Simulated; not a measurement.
## Sn2Ir: the effect of functional

The system is Sn2Ir.

```
CELL_PARAMETERS angstrom
0.00000 3.12617 3.12617
3.12617 0.00000 3.12617
3.12617 3.12617 0.00000
ATOMIC_POSITIONS crystal
Ir 0.00000 0.00000 0.00000
Sn 0.75000 0.75000 0.75000
Sn 0.25000 0.25000 0.25000
```

The cell isn't the ideal one: volume scaled by 0.96.

Alike in all runs:

* Program: an electronic-structure code
* Task: single point
* Potentials or basis: built-in PAW
* k mesh: 7 × 7 × 7
* Occupations: fermi-dirac, width 0.05 eV
* Spin: no spin polarisation

```csv
functional,cutoff,pressure (GPa)
LDA,420 eV (not typed: the program's choice for these potentials),3.1
PBEsol,420 eV (not typed: the program's choice for these potentials),?
r2SCAN,500 eV (not typed: the program's choice for these potentials),8.0
```

What does the run with functional PBEsol give?

Pressure 6.2 GPa.

Caveats: the PAW data sets come from PBE, with cores solved anew for the run's functional, which leaves a small shift of forces and pressure.

Runs at the PBE level aren't shown here.

Wall times with 3 atoms in the input: LDA single point, 0.48 s; PBEsol single point, 0.65 s; r2SCAN single point, 1.2 s. They ran on 2 threads of AMD EPYC 9R45 (Zen 5). This isn't a like-for-like benchmark. The hosts were shared with other jobs. The program was a development build.
